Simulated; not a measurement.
**K₂Te₃: competing structures**

Level of theory: DFT PBE, scalar-relativistic, plane waves, PAW. All cells share a 420 eV cutoff and Γ-centred k meshes spaced at most 0.3 Å⁻¹ (0.19 for metals, 2π included).

All energies are static (0 K, no zero-point motion). Only the structures computed here compete, so a lower one can exist. For metals, differences of a few meV/atom aren't resolved. Spin–orbit coupling is left out. No run is spin-polarised.

```csv
#,started from,space group,atoms,V (Å³/atom),ΔE (meV/atom),gap on mesh (eV)
1,database cell,Pnma (No. 62),20,38.6,0,0.58
2,"A-type sesquioxide type, changed",P-3m1 (No. 164),5,46.7,243,0.00
```

The lowest structure: Space group Pnma (No. 62), orthorhombic, a = 16.011 Å, b = 10.402 Å, c = 4.636 Å. Around K lie 8 Te at 3.56–3.97 Å; Te on Wyckoff site c (4 atoms of the primitive cell) is coordinated by 1 Te at 2.89 Å; around Te on Wyckoff site c (4 atoms of the primitive cell) lie 1 Te at 2.89 Å; around Te on Wyckoff site c (4 atoms of the primitive cell) lie 2 Te at 2.89 Å. Its energy against the elements is -0.725 eV/atom. Energies over the elements count from the lowest elemental structures computed at the same level, with no empirical corrections.

```xyz
20
Lattice="16.0107 0.0000 0.0000 0.0000 10.4025 0.0000 0.0000 0.0000 4.6359" Properties=species:S:1:pos:R:3 pbc="T T T"
K     6.0296   10.1091    3.3532
K     1.9758    0.2933    1.0352
K     9.9811    4.9079    1.2827
K    14.0349    5.4946    3.6007
K     9.9811    0.2933    1.2827
K    14.0349   10.1091    3.6007
K     6.0296    5.4946    3.3532
K     1.9758    4.9079    1.0352
Te    7.7158    7.8019    0.9034
Te    0.2896    2.6006    3.2213
Te    8.2949    2.6006    3.7326
Te   15.7211    7.8019    1.4146
Te    4.1848    7.8019    1.3704
Te    3.8206    2.6006    3.6884
Te   11.8259    2.6006    3.2655
Te   12.1901    7.8019    0.9476
Te    1.9662    7.8019    3.2173
Te    6.0392    2.6006    0.8994
Te   14.0445    2.6006    1.4186
Te    9.9715    7.8019    3.7366
```

The second: Space group P-3m1 (No. 164), trigonal, a = 5.111 Å, c = 10.331 Å. Around K lie 3 Te at 3.44 Å and 1 Te at 3.75 Å; Te on Wyckoff site a (1 atom of the primitive cell) has 6 K at 3.44 Å; Te on Wyckoff site d (2 atoms of the primitive cell) is coordinated by 3 Te at 3.04 Å.

Timing: 6 of the runs behind this took 4.4 s to 13 min of wall time each (median 89 s), on 1 to 4 threads of Arm Neoverse V1 or Arm Neoverse V2 (where recorded). Launch command of the longest: `dft run input.yaml --threads 4 --pin off --max-ram 10240MiB --backend cpu --events-out ev --progress --plain --runs-dir out`. Some hosts were shared, and the program was a development build.
